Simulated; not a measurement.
# SrGaSnH (P3m1): notebook, part 2 of 2

Earlier steps stand in the parts before.

### Step 3. Relaxation of cell and atoms, PBE+D3(BJ)

input.yaml

```yaml
crystal:
  lattice:
    - [4.4829, 0.0, 0.0]
    - [-2.24145, 3.8823052826, 0.0]
    - [0.0, 0.0, 5.1912]
  atoms:
    - { symbol: Sn, position: [0.3333333333, 0.6666666667, 0.4521] }
    - { symbol: Sr, position: [0.0, 0.0, 0.0] }
    - { symbol: Ga, position: [0.6666666667, 0.3333333333, 0.6006] }
    - { symbol: H, position: [0.6666666667, 0.3333333333, 0.9366] }
hamiltonian:
  xc: pbe
  pseudopotentials: { kind: paw }
  dispersion: d3bj
kpoints:
  mp_grid: { grid: [7, 7, 5] }
scf:
  occupations: { method: fermi_dirac, width: 0.05 }
output:
  forces: true
  stress: true
  eigenvalues: true
  write_density: true
  write_potential: true
  elf: true
  volumetric_format: npy
relax:
  f_tol: 0.01
  max_steps: 40
  cell: { stress_tol: 0.05 }
```

Potentials or basis: built-in PAW.

The run is started by

```sh
$ dft run input.yaml --threads 2 --pin off --max-ram 5632MiB --backend cpu --events-out ev --progress --plain --runs-dir out
```

The log of the run:

```text
Warning: RAYON_NUM_THREADS=2 ignored (pool sized by the plan → 2); use --threads N
Engine: dft, aarch64-unknown-linux-gnu
Pseudopotentials: kind: paw
Pseudopotential: Sn, paw, valence charge 14, recommended cutoff 420 eV (normal), Sn.paw
Pseudopotential: Sr, paw, valence charge 10, recommended cutoff 420 eV (normal), Sr.paw
Pseudopotential: Ga, paw, valence charge 13, recommended cutoff 420 eV (normal), Ga.paw
Pseudopotential: H, paw, valence charge 1, recommended cutoff 420 eV (normal), H.paw
Functional definition: PBE
  parameter kappa = 0.804
  parameter beta = 0.06672455060314922
  exchange = pbe_x(kappa = kappa, mu = beta*pi^2/3)
  correlation = pbe_c(beta = beta)
Crystal: 4 atoms, lattice volume = 90.348 Å³
Basis set: ecut = 420 eV, 1811 PW (Γ), exchange–correlation on 60×60×72 points (8 copies of the dense FFT grid, shifted against one another)
Bands: 23, of which v1, the nominal top of the filled ones, is band 19 counted from 1 (18 counted from 0)
Symmetry: 6 space group operations
Space group: P3m1 (ITA 156), of the structure as read, at distance tolerance 4.5e-5 Å
k-points: 32 of 245 (time reversal used)
Non-local potential: Sn, projectors of the file, l = 0: 2, l = 1: 2, l = 2: 2, l = 3: 2
Non-local potential: Sr, projectors of the file, l = 0: 3, l = 1: 2, l = 2: 2
Non-local potential: Ga, projectors of the file, l = 0: 2, l = 1: 2, l = 2: 3, l = 3: 1
Non-local potential: H, projectors of the file, l = 0: 2, l = 1: 1
PAW form: soft (Blöchl's): semilocal exchange-correlation on the pseudo side does not see the compensation charge
PAW one-centre angular grid: Sn, 590 points (default); XC on 64 Gauss nodes
PAW one-centre angular grid: Sr, 110 points (default); XC on 64 Gauss nodes
PAW one-centre angular grid: Ga, 590 points (default); XC on 64 Gauss nodes
PAW one-centre angular grid: H, 110 points (default); XC on 64 Gauss nodes
Initial density: superposition of atomic densities (neutral atoms: chi_scale 0, normalization atom), corrected by the library's trained network
Initial wavefunctions: pseudopotential atomic-orbital guess
Functional: x = pbe(κ = 0.804, μ = 0.2195149727645171), c = pbe(β = 0.06672455060314922)
SCF iter   1: F=—  HF=-13370.119710 eV  |F-HF|=—  |Δ(HF+E_count)|=         —  Δρ=1.99e-3  dr2=4.56e-3  ethr=1.77e-3  ⟨swp⟩=7.8  Hψ=4097  notcnv=0
preconditioner: auto → Resta (q_TF=auto, 2.362 Å⁻¹)  ε∞=3.0  [insulator: Δε(μ)=0.509 eV  Ē_g=16.601 eV  σ=0.050 eV  W_gap=0.99  n_scr=20 (ndim 8)  ℏωp=23.4 eV  f_vac=0.000  D(μ)=0.01/eV (n_scr^D=0)  ε∞_Penn≈3.0]
SCF iter   2: F=—  HF=-13370.119437 eV  |F-HF|=—  |Δ(HF+E_count)|=   2.73e-4  Δρ=1.26e-3  dr2=1.78e-3  ethr=1.20e-5  ⟨swp⟩=2.1  Hψ=1522  notcnv=0
SCF iter   3: F=—  HF=-13370.119496 eV  |F-HF|=—  |Δ(HF+E_count)|=   5.87e-5  Δρ=5.37e-4  dr2=3.05e-4  ethr=4.68e-6  ⟨swp⟩=2.0  Hψ=1056  notcnv=0
SCF iter   4: F=—  HF=-13370.119408 eV  |F-HF|=—  |Δ(HF+E_count)|=   8.80e-5  Δρ=1.87e-4  dr2=4.26e-5  ethr=8.03e-7  ⟨swp⟩=2.0  Hψ=1043  notcnv=0
SCF iter   5: F=—  HF=-13370.119405 eV  |F-HF|=—  |Δ(HF+E_count)|=   3.10e-6  Δρ=9.91e-5  dr2=1.07e-5  ethr=1.12e-7  ⟨swp⟩=2.0  Hψ=1312  notcnv=0
SCF iter   6: F=—  HF=-13370.119404 eV  |F-HF|=—  |Δ(HF+E_count)|=   4.07e-7  Δρ=1.93e-5  dr2=3.91e-7  ethr=2.81e-8  ⟨swp⟩=2.0  Hψ=1056  notcnv=0
SCF iter   7: F=-13370.119405 eV  HF=-13370.119405 eV  |F-HF|=2.10e-9  |Δ(HF+E_count)|=   3.55e-7  Δρ=5.45e-6  dr2=2.96e-8  ethr=2.63e-10  ⟨swp⟩=12.1  Hψ=6357  notcnv=0
SCF 1 converged in 7 iterations: F = -13370.119405 eV  dr2 = 2.96e-8
[... 66 lines left out ...]
Initial wavefunctions: pseudopotential atomic-orbital guess (no wavefunctions were taken with the density)
iter 1 solved again at ethr=8.76e-7 eV; its pass at ethr=3.10e-3 eV (dr2=3.33e-4 eV) is discarded
SCF iter   1: F=—  HF=-13370.146601 eV  |F-HF|=—  |Δ(HF+E_count)|=         —  Δρ=6.99e-5  dr2=6.57e-7  ethr=8.76e-7  ⟨swp⟩=3.2  Hψ=6151  notcnv=0
eigensolver tolerance schedule: the retry pair's looser diagonalisation over-reported the residual by 505.37 of it (diagonalisation noise at 0.17 of the residual, at the tolerance the schedule requests for it); recorded, not acted on — ethr = c·dr2/N_el stays at c = 1.0e-1
preconditioner: auto → Resta (q_TF=auto, 2.382 Å⁻¹)  ε∞=3.1  [insulator: Δε(μ)=0.571 eV  Ē_g=16.732 eV  σ=0.050 eV  W_gap=0.99  n_scr=20 (ndim 8)  ℏωp=24.0 eV  f_vac=0.000  D(μ)=0.01/eV (n_scr^D=0)  ε∞_Penn≈3.1]
SCF iter   2: F=—  HF=-13370.146608 eV  |F-HF|=—  |Δ(HF+E_count)|=   7.31e-6  Δρ=4.74e-5  dr2=5.86e-7  ethr=1.73e-9  ⟨swp⟩=2.9  Hψ=1463  notcnv=0
SCF iter   3: F=—  HF=-13370.146609 eV  |F-HF|=—  |Δ(HF+E_count)|=   6.70e-7  Δρ=1.25e-5  dr2=2.68e-8  ethr=1.54e-9  ⟨swp⟩=2.0  Hψ=1049  notcnv=0
SCF iter   4: F=—  HF=-13370.146609 eV  |F-HF|=—  |Δ(HF+E_count)|=   4.27e-8  Δρ=1.32e-6  dr2=8.21e-10  ethr=7.06e-11  ⟨swp⟩=2.0  Hψ=1063  notcnv=0
SCF iter   5: F=—  HF=-13370.146609 eV  |F-HF|=—  |Δ(HF+E_count)|=   1.26e-9  Δρ=4.98e-7  dr2=7.25e-11  ethr=2.16e-12  ⟨swp⟩=2.0  Hψ=1304  notcnv=0
SCF iter   6: F=-13370.146609 eV  HF=-13370.146609 eV  |F-HF|=0.00e0  |Δ(HF+E_count)|=  2.66e-10  Δρ=1.17e-7  dr2=4.74e-12  ethr=1.00e-12  ⟨swp⟩=7.6  Hψ=4054  notcnv=0
SCF 7 converged in 6 iterations: F = -13370.146609 eV  dr2 = 4.74e-12
relax step   7: F+E_penalty+E_count = -13370.14660902 eV  Δ(F+E_penalty+E_count) = +1.091e-3 eV  max|allowed force component| = 8.030e-3 eV/Å  Δτ_max = 0.0000 Å  P = -0.019 GPa  Ω = 85.891 Å³  stress off target by 2.23e-2 GPa  SCF on the basis re-selected at this cell (its energy is not comparable with the rows above)  (6 SCF iters)
basis re-selected at this cell: Δ(F+E_penalty+E_count) = +1.091e-3 eV, ΔP = -0.005 GPa vs the last step (what re-selecting the basis moved, of the pressure what is left beyond the Pulay correction that the steps carried, after the strain that the cell walked since its last selection, with what the two solves' SCF thresholds leave and, on support functions, any second-order correction that the steps lacked; it is no measure of the basis error at this ecutwfc). This SCF's stress stands 2.23e-2 GPa from its target on what of the cell is left free (relax.cell.stress_tol is 5.00e-2 GPa) and its largest allowed force component is 8.03e-3 eV/Å (relax.f_tol is 1.00e-2 eV/Å): within both
SCF converged after 6 iterations
Free energy (F): -13370.146609 eV
Harris-Foulkes:  -13370.146609 eV  (|F-HF|=0.00e0)
Internal energy: -13370.146505 eV  (E = F + TS)
E sigma→0 (E₀):  -13370.146557 eV
Entropy (-TS):   -0.000104 eV (-0.026 meV/atom)
Fermi energy:    9.124931 eV
--- Per-component energies (eV) ---
  E_band       = -240.226298
  E_kinetic    = 563.146269
  E_local      = -3823.419254  (includes V_loc(G=0)·N_el)
  E_nonlocal   = 594.049995
  E_hartree    = 1781.565164
  E_xc         = -634.688033
  E_vxc        = -328.965073  (∫ρ·V_xc dr)
  E_paw        = -8820.529603  (= ΣΔE_a)
  E_vpaw       = -808.167289  (= ΣTr[D̂ρ^β])
  E_aug_tail   = -0.001283  (compensation charges beyond the density's cutoff)
  E_ewald      = -3029.232543
  E_disp       = -1.037217  (pairwise vdW)
  E_smearing   = -0.000104  (= −TS)
  E_closure    = -0.000000  (closes the sum)
  Σ components = -13370.146609   (vs F -13370.146609, Δ=0.00e0)
--- Forces (eV/Å), atoms counted from 1 ---
  atom   1  Sn     0.00000000     0.00000000     0.00394206
  atom   2  Sr    -0.00000000    -0.00000000     0.00336949
  atom   3  Ga     0.00000000    -0.00000000    -0.00802973
  atom   4  H      0.00000000     0.00000000     0.00071826
  max |Σ_I F_I| component: 7.71e-8 eV/Å
--- Stress (GPa, compression-positive) ---
       -0.022275       0.000000       0.000000
        0.000000      -0.022275       0.000000
        0.000000       0.000000      -0.011730
  P = ⅓ Tr σ = -0.0188 GPa (-0.188 kbar)
--- Band table (eV; the first three rows and the last of 32) ---
  k-point 0: bands = ["-26.7420", "-12.1066", "-12.1066", "-12.0237", "-12.0237", "-12.0094", "-8.8477", "-8.7103", "-8.7103", "-6.1104", "-6.0509", "-6.0509", "-6.0199", "-6.0199", "-0.9938", "4.1503", "7.0942", "8.2807", "8.2807", "9.7080", "11.9381", "11.9381", "12.3643"]
  k-point 1: bands = ["-26.7418", "-12.1064", "-12.1064", "-12.0242", "-12.0242", "-12.0087", "-8.8640", "-8.7091", "-8.7091", "-6.1084", "-6.0515", "-6.0515", "-6.0198", "-6.0198", "-0.8140", "3.5242", "7.6080", "8.4557", "8.4557", "9.9255", "11.1639", "11.1639", "12.2812"]
  k-point 2: bands = ["-26.7414", "-12.1061", "-12.1061", "-12.0251", "-12.0251", "-12.0074", "-8.8901", "-8.7071", "-8.7071", "-6.1052", "-6.0524", "-6.0524", "-6.0196", "-6.0196", "-0.4523", "2.6535", "8.4595", "8.8565", "8.8565", "9.7332", "10.4348", "10.4348", "11.6441"]
  k-point 31: bands = ["-26.7343", "-12.1057", "-12.1009", "-12.0291", "-12.0251", "-12.0002", "-8.8451", "-8.8262", "-8.7823", "-6.0870", "-6.0646", "-6.0425", "-6.0204", "-6.0147", "1.3145", "2.2258", "4.7315", "6.0098", "7.3648", "11.0118", "12.1219", "12.6189", "12.9702"]
--- Relaxed structure (6 steps of the walk, 5 accepted, 1 SCFs on fresh bases) ---
  F+E_penalty+E_count = -13370.14660902 eV   max|allowed force component| = 8.030e-3 eV/Å   (the final SCF, on the basis selected at the relaxed cell)
  cell:  # Å, volume = 85.8913 Å³
    - [4.444085950791436, -2.8728167396059866e-18, 0.0]
    - [-2.222042975395718, 3.8486913299869046, -1.5552305549369146e-33]
    - [0.0, -2.079566718502717e-33, 5.02173244816238]
  atoms:
    - { symbol: Sn, position: [0.3333333333333333, 0.6666666666666667, 0.44774042494213] }
    - { symbol: Sr, position: [-3.2381504885438934e-17, -1.850371707600889e-17, -0.0014537713823550907] }
    - { symbol: Ga, position: [0.6666666666666666, 0.3333333333333333, 0.5988471492039477] }
    - { symbol: H, position: [0.6666666666666666, 0.3333333333333333, 0.944166197236277] }
```

v_z.tsv:

```text
# z_ang	v_es[eV]	v_tot[eV]
# format = dft-planar-average/11
# xc	pbe
# density_cutoff_ev	1680
# datasets	Sn=:simpson_from_first_knot:soft	Sr=:simpson_from_first_knot:soft	Ga=:simpson_from_first_knot:soft	H=:simpson_from_first_knot:soft
# lattice	4.444085951	-0.000000000	0.000000000
# lattice	-2.222042975	3.848691330	-0.000000000
# lattice	0.000000000	-0.000000000	5.021732448
# sites	4
# site	50	-0.000000000	2.565794220	2.248432620
# site	38	-0.000000000	-0.000000000	-0.007300451
# site	31	2.222042975	1.282897110	3.007250161
# site	1	2.222042975	1.282897110	4.741350029
0.000000	-4.365612e0	-1.452840e1
0.139493	-3.221188e0	-1.315780e1
0.278985	-1.167368e0	-1.073652e1
0.418478	1.486833e0	-7.637255e0
0.557970	4.159328e0	-4.506773e0
0.697463	6.304313e0	-1.938067e0
[... 28 lines left out ...]
4.742747	-2.722162e0	-1.274007e1
4.882240	-4.252899e0	-1.444745e1
```

Wall time 31 s (2 threads of Arm Neoverse V2, shared host); peak memory 0.39 GiB.

Results:

| Item | Value |
| --- | --- |
| Free energy | -13370.1466 eV |
| Relaxed volume | 21.47 Å³/atom |
| Relaxed cell | a = 4.444 Å, b = 4.444 Å, c = 5.022 Å, α = 90.00°, β = 90.00°, γ = 120.00° |
| Space group after relaxing (to 0.05 Å) | P3m1 (No. 156) |
| Energy gained by relaxing | 6.8 meV/atom |
| Ionic steps | 6 |
| Pressure after relaxing | 0.0 GPa |
| Largest force after relaxing | 0.008 eV/Å |
| Band gap on the k mesh | 0.57 eV, indirect (least direct gap 0.88 eV) |

Forces in eV/Å, atoms in the order of the input:
```
Sn   0.000  0.000  0.004
Sr   0.000  0.000  0.003
Ga   0.000  0.000 -0.008
H    0.000  0.000  0.001
```

The path:
```tsv
step	energy change (eV)	largest force (eV/Å)	volume (Å³)
1	0.0000	0.0155	90.35
2	-0.0204	0.2037	86.28
3	-0.0280	0.0474	85.83
4	-0.0282	0.0198	85.91
5	-0.0283	0.0086	85.89
6	-0.0272	0.0080	85.89
```

Final structure:
```yaml
crystal:
  lattice:
    - [4.44409, 0.00000, 0.00000]
    - [-2.22204, 3.84869, 0.00000]
    - [0.00000, 0.00000, 5.02173]
  atoms:
    - { symbol: Sn, position: [0.33333, 0.66667, 0.44774] }
    - { symbol: Sr, position: [0.00000, 0.00000, 0.99855] }
    - { symbol: Ga, position: [0.66667, 0.33333, 0.59885] }
    - { symbol: H, position: [0.66667, 0.33333, 0.94417] }
```

Levels at points of the mesh, in eV from the valence-band top:
```
           k point  band 17  band 18  band 19  band 20  band 21  band 22
(0.00, 0.00, 0.00)    -1.76    -0.58    -0.58     0.85     3.08     3.08
```

Caveat: odd divisions of the mesh miss points on the zone boundary, where band edges often lie, so the gap on the mesh can be too wide; the plane-wave basis is chosen anew once the cell has moved, so the energies of steps on either side of that aren't comparable; spin-orbit coupling is left out, which moves the levels of the heavy elements. A k mesh can miss the band edges.

### Step 4. Relaxation of cell and atoms, PBE+D3(BJ)-ATM

Edit input.yaml of step 3 so:

```diff
@@ -13,3 +13,3 @@
   pseudopotentials: { kind: paw }
-  dispersion: d3bj
+  dispersion: d3bjatm
 kpoints:
@@ -22,6 +22,2 @@
   eigenvalues: true
-  write_density: true
-  write_potential: true
-  elf: true
-  volumetric_format: npy
 relax:
```

The run is started by

```sh
$ dft run input.yaml --threads 2 --pin off --max-ram 5632MiB --backend cpu --events-out ev --progress --plain --runs-dir out
```

Run time: 29 s. Hardware: 2 threads of Arm Neoverse V2, shared host; peak memory 0.39 GiB.

Results (log left out):

- Free energy: -13370.0913 eV
- Relaxed volume: 21.58 Å³/atom
- Relaxed cell: a = 4.449 Å, b = 4.449 Å, c = 5.037 Å, α = 90.00°, β = 90.00°, γ = 120.00°
- Space group after relaxing (to 0.05 Å): P3m1 (No. 156)
- Energy gained by relaxing: 5.5 meV/atom
- Ionic steps: 6
- Pressure after relaxing: 0.0 GPa
- Largest force after relaxing: 0.005 eV/Å
- Band gap on the k mesh: 0.57 eV, indirect (least direct gap 0.86 eV)

Forces on the atoms (eV/Å):
```
Sn   0.000  0.000  0.003
Sr   0.000  0.000  0.003
Ga   0.000  0.000 -0.005
H    0.000  0.000  0.000
```

Step by step:
```
step  energy change (eV)  largest force (eV/Å)  volume (Å³)
   1              0.0000                0.0154        90.35
   2             -0.0165                0.1893        86.54
   3             -0.0229                0.0419        86.30
   4             -0.0231                0.0188        86.35
   5             -0.0231                0.0059        86.32
   6             -0.0221                0.0055        86.32
```

Final structure:
```
Sn Sr Ga H
1.0
     4.44865    0.00000    0.00000
    -2.22432    3.85264    0.00000
     0.00000    0.00000    5.03674
Sn Sr Ga H
1 1 1 1
Direct
  0.33333 0.66667 0.44813
  0.00000 0.00000 0.99867
  0.66667 0.33333 0.59897
  0.66667 0.33333 0.94352
```

Levels at points of the mesh, in eV from the valence-band top:
| k point | band 16 | band 17 | band 18 | band 19 | band 20 | band 21 | band 22 | band 23 |
| --- | --- | --- | --- | --- | --- | --- | --- | --- |
| (0.00, 0.00, 0.00) | -4.71 | -1.77 | -0.57 | -0.57 | 0.84 | 3.07 | 3.07 | 3.50 |

Caveat: odd divisions of the mesh miss points on the zone boundary, where band edges often lie, so the gap on the mesh can be too wide; the plane-wave basis is chosen anew once the cell has moved, so the energies of steps on either side of that aren't comparable; spin-orbit coupling is left out, which moves the levels of the heavy elements.

### Step 5. Relaxation of cell and atoms, PBE+D4

Edit input.yaml of step 4 so:

```diff
@@ -13,3 +13,3 @@
   pseudopotentials: { kind: paw }
-  dispersion: d3bjatm
+  dispersion: d4
 kpoints:
@@ -22,2 +22,6 @@
   eigenvalues: true
+  write_density: true
+  write_potential: true
+  elf: true
+  volumetric_format: npy
 relax:
```

The run is started by

```sh
$ dft run input.yaml --threads 2 --pin off --max-ram 5632MiB --backend cpu --events-out ev --progress --plain --runs-dir out
```

It took 33 s on 2 threads of Arm Neoverse V2, shared host; peak memory 0.39 GiB.

Results (log left out):

```
Free energy                            : -13370.1081 eV
Relaxed volume                         : 21.56 Å³/atom
Relaxed cell                           : a = 4.443 Å, b = 4.443 Å, c = 5.043 Å, α = 90.00°, β = 90.00°, γ = 120.00°
Space group after relaxing (to 0.05 Å) : P3m1 (No. 156)
Energy gained by relaxing              : 5.8 meV/atom
Ionic steps                            : 6
Pressure after relaxing                : 0.0 GPa
Largest force after relaxing           : 0.007 eV/Å
Band gap on the k mesh                 : 0.57 eV, indirect (least direct gap 0.86 eV)
```

Forces on the atoms (eV/Å):
```
Sn   0.000  0.000  0.002
Sr   0.000  0.000  0.003
Ga   0.000  0.000 -0.007
H    0.000  0.000  0.002
```

The path:
```tsv
step	energy change (eV)	largest force (eV/Å)	volume (Å³)
1	0.0000	0.0401	90.35
2	-0.0171	0.1990	86.31
3	-0.0239	0.0463	86.24
4	-0.0241	0.0219	86.27
5	-0.0242	0.0073	86.23
6	-0.0231	0.0068	86.23
```

Final structure:
```
CELL_PARAMETERS angstrom
4.44331 0.00000 0.00000
-2.22165 3.84802 0.00000
0.00000 0.00000 5.04327
ATOMIC_POSITIONS crystal
Sn 0.33333 0.66667 0.44804
Sr 0.00000 0.00000 0.99856
Ga 0.66667 0.33333 0.59883
H 0.66667 0.33333 0.94387
```

Levels at points of the mesh, in eV from the valence-band top:
| k point | band 17 | band 18 | band 19 | band 20 | band 21 | band 22 |
| --- | --- | --- | --- | --- | --- | --- |
| (0.00, 0.00, 0.00) | -1.80 | -0.57 | -0.57 | 0.85 | 3.08 | 3.08 |

Caveat: odd divisions of the mesh miss points on the zone boundary, where band edges often lie, so the gap on the mesh can be too wide; the plane-wave basis is chosen anew once the cell has moved, so the energies of steps on either side of that aren't comparable; spin-orbit coupling is left out, which moves the levels of the heavy elements.

### Step 6. Overview

| level | gap on the mesh (eV) | pressure (GPa) | relaxed volume (Å³/atom) | largest force (eV/Å) |
| --- | --- | --- | --- | --- |
| PBE | 0.52 | 0.0 | 22.54 | - |
| PBE+D3(BJ) | 0.57 | 0.0 | 21.47 | 0.01 |
| PBE+D3(BJ)-ATM | 0.57 | 0.0 | 21.58 | 0.01 |
| PBE+D4 | 0.57 | 0.0 | 21.56 | 0.01 |

Alike in all rows: task relaxation of cell and atoms; potentials or basis built-in PAW; no spin polarisation; cell relaxed; k mesh 7 × 7 × 5; cutoff (eV) 420; smearing fermi-dirac 0.05 eV.

Caveats: odd divisions of the mesh miss points on the zone boundary, where band edges often lie, so the gap on the mesh can be too wide; the plane-wave basis is chosen anew once the cell has moved, so the energies of steps on either side of that aren't comparable; spin-orbit coupling is left out, which moves the levels of the heavy elements.

Absolute energies hang on the potentials; compare differences alone.
